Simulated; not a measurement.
## VH$_{2}$ as a strained film

These are results of DFT PBEsol, scalar-relativistic, plane waves, PAW, not measurements. (420 eV cutoff, 12×12×8 k-mesh, Gaussian smearing of 0.10 eV, no spin polarisation)

The relaxed crystal:

```xyz
6
Lattice="2.0821 2.0821 0.0000 -2.0821 2.0821 0.0000 0.0000 0.0000 4.1642" Properties=species:S:1:pos:R:3 pbc="T T T"
V     0.0000    0.0000    0.0000
V     0.0000    2.0821    2.0821
H    -1.0410    1.0410    3.1231
H     1.0410    1.0410    3.1231
H     1.0410    1.0410    1.0410
H    -1.0410    1.0410    1.0410
```

The a-b plane is strained alike in both directions, as on a substrate, while c and the atoms relax within the symmetry that the strain leaves. Stress is positive in compression; energies are free energies at the smearing used, per atom. In a metal the modulus and the response of c depend on the k mesh and the smearing, and in simple metals such as Al they can be off by tens of per cent.

| strain (%) | c (Å) | σ in plane (GPa) | ΔE (meV/atom) |
| --- | --- | --- | --- |
| -3.0 | 4.2736 | 10.69 | 11.85 |
| -2.0 | 4.2349 | 7.03 | 5.23 |
| -1.0 | 4.1985 | 3.46 | 1.31 |
| +0.0 | 4.1642 | 0.02 | 0.00 |
| +1.0 | 4.1297 | -3.21 | 1.22 |
| +2.0 | 4.0955 | -6.24 | 4.79 |
| +3.0 | 4.0614 | -9.08 | 10.57 |

**Question.** Get the biaxial modulus twice, from the stresses and from the energies of the innermost pair.

**Answer.** From stress: M = −Δσ/Δε = (3.46 − (-3.21)) / 0.020 = 334 GPa. Two in-plane directions each store σε/2, so the energy density is Mε²: M = (mean ΔE)/(V ε²) = 1.26 meV / (6.017 Å³ × 0.010²) × 0.16022 GPa Å³/meV = 336 GPa. The two agree.

**Question.** How well does Mε², with M from the stresses, predict the outermost points?

**Answer.** 11.3 meV predicted against 11.9 computed at -3.0 %; 11.3 meV predicted against 10.6 computed at +3.0 %. Compression costs more than stretching, the usual sign of bonds that stiffen as they shorten.

**Question.** How does c respond, and up to what thickness can a film with 1 % or 2 % misfit stay coherent on a thick substrate?

**Answer.** c answers with ε_c = −0.83 ε. In an isotropic solid that ratio is 2ν/(1 − ν), so ν = r/(2 + r) = 0.29. A film of thickness h stores Mε²h per area, 33.4 mJ/m² per nm at 1 %. The Matthews–Blakeslee balance for pure edge misfit dislocations, h = b/(8πf(1 + ν)) × (ln(h/b) + 1), with b taken as the in-plane vector a = 2.94 Å, solved by iteration, gives 3.0 nm at f = 1 % and 1.0 nm at 2 %. This is an isotropic estimate in which the moduli cancel; the real Burgers vector, glide system, anisotropy and slow kinetics can shift it by a factor of a few, mostly upward.

Wall time of the runs with 6 atoms in the input, where recorded: PBEsol single point, 3.2 s on one thread of Intel Xeon 6975P-C (Granite Rapids); PBEsol cell relaxation (6 runs), 26 to 42 s each on one thread of Arm Neoverse V1. Launch command: `dft run input.yaml --threads 1 --pin off --max-ram 2560MiB --backend cpu --events-out ev --progress --plain --runs-dir out`. The times give a sense of scale, and aren't a controlled comparison. The hosts were shared, so the times are rough. The program was a development build.
